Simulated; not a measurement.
# ThSO, a database entry at a rescaled volume

```
Th O S
1.0
     4.00731    0.00000    0.00000
     0.00000    4.00731    0.00000
     0.00000    0.00000    6.82142
Th O S
2 2 2
Direct
  0.00000 0.50000 0.20000
  0.50000 0.00000 0.80000
  0.00000 0.00000 0.00000
  0.50000 0.50000 0.00000
  0.00000 0.50000 0.64700
  0.50000 0.00000 0.35300
```

The numbers come from plane-wave PAW DFT: PBE, no spin polarisation, 420 eV, 6×6×4 Γ-centred k points, gaussian occupations (width 0.1116 eV). Nothing was relaxed.

Task: What is the character of the valence top and the conduction bottom?

Result: Within 0.7 eV of the edges, the states project mainly on S p (72 %) and O p (15 %) below the gap and on Th d (46 %) and Th f (43 %) above it.

Task: Describe some of the short contacts.

Result: Th–O at 2.42 Å: least valence density 0.47 e/Å³ and ELF 0.25 there. O–O at 2.83 Å: least valence density 0.13 e/Å³ and ELF 0.07 there, a closed-shell (ionic or weak) contact. S–Th at 3.02 Å: least valence density 0.25 e/Å³ and ELF 0.24 there. Both are smooth PAW fields, read partly inside the augmentation spheres.

Task: Metal or insulator? Give the gap.

Result: The gap is 1.06 eV, direct at the points sampled. A semilocal functional usually gives too small a gap.

Task: What is the formation energy?

Result: -3.02 eV an atom against the elements' usual phases (free molecules for gases, crystals otherwise, with no correction for O₂ or N₂), so it is bound against them; other compounds may still compete. Relaxing would lower it.

Task: Is the cell too large or too small?

Result: The pressure is -2.6 GPa (compression positive), so with the atoms held at these fractions the cell would first shrink.

Task: How is the charge shared?

Result: Bader charges in e: Th +2.51, S -1.20, O -1.31. In the mean Th gives up most and O takes most.

Task: Which atom feels the largest force, and which way?

Result: The largest is on S5 (and as large on other atoms): 0.46 eV/Å, components (0.00, 0.00, -0.46). It makes 110° with the line to a nearest neighbour, Th2 at 3.02 Å.

Origin: a database entry at a rescaled volume. Caveats: no spin-orbit coupling, which can shift this gap by tenths of an eV.

Run time: the run behind this (6 atoms in its input) needed 32 s of wall time on one thread (processor not recorded). Launch command: `dft run input.yaml --threads 1 --pin off --max-ram 2560MiB --backend cpu --events-out ev --progress --plain --runs-dir out`. The program was a development build.
